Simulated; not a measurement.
# ZrOs: moving Os off its site

ZrOs, Pm-3m, a = 3.263 Å (as given, not relaxed at this level: 2.0 GPa). The structure is a COD entry; whether it is the stable form wasn't checked. The program: r2SCAN, PAW, 500 eV, Γ-centred 14×14×14 mesh on 2 atoms, Gaussian smearing 0.15 eV; no spin polarisation.

```xyz
2
Lattice="3.2630 0.0000 0.0000 0.0000 3.2630 0.0000 0.0000 0.0000 3.2630" Properties=species:S:1:pos:R:3 pbc="T T T"
Zr    1.6315    1.6315    1.6315
Os    0.0000    0.0000    0.0000
```

Atom 2 (Os) moves by x along the unit vector (-0.577, -0.577, -0.577), with its periodic images; all else is held. y is the free energy of the cell over the start, F the force along the path summed over the moved atoms. Symmetry makes y even in x.

```
  x (Å) y (meV) F (eV/Å)
-0.5000        ?         ?
-0.2500    252.9      2.09
 0.0000      0.0      0.00
 0.0625     15.3     -0.49
 0.1250     61.6     -0.99
 0.1875    140.1     -1.53
 0.3125    403.0     -2.72
 0.3750    594.4     -3.43
 0.4375    836.2     -4.35
```

Question: Fit y = c2 x² + c4 x⁴ to the energies of the other rows, give the force constant, and predict energy and force of the missing row.

Answer: Least squares on the rows shown. y = 3877.8 x² + 2547.7 x⁴. The force constant is 2 c2 = 7.76 eV/Å², for the cell as given, at 2.0 GPa (for all images moving together, not for a lone atom). With two atoms in a cubic cell this is the optical mode at Γ (in a metal it hangs on mesh and smearing): ω = 521.5 √(2 c2/μ) = 185 cm⁻¹ for μ = 61.66 u. The force −dy/dx at the missing row is 5.15 eV/Å (computed 5.48). At x = -0.5000 the fit asked for gives 1128.7 meV. The run gave 1142.3 meV, so the fit is 13.6 meV too low, 1.2 % of the span of the series, against an rms of 0.7 meV on the fitted rows. The row lies outside the fitted range. With a term in x⁶ added, a fit to the same known rows predicts 1137.3 meV, so most of the miss is curvature that the known rows already hold.

Spin–orbit coupling is left out, which can shift energies with elements as heavy as these.

Timing: 9 of the runs behind this (r2SCAN single point; inputs of 2 atoms) needed 6.9 to 37 s of wall time each (median 29 s), on one thread of Arm Neoverse V2. Launch command: `dft run input.yaml --threads 1 --pin off --max-ram 2560MiB --backend cpu --events-out ev --progress --plain --runs-dir out`. The hosts were shared with other jobs. The program was a development build.
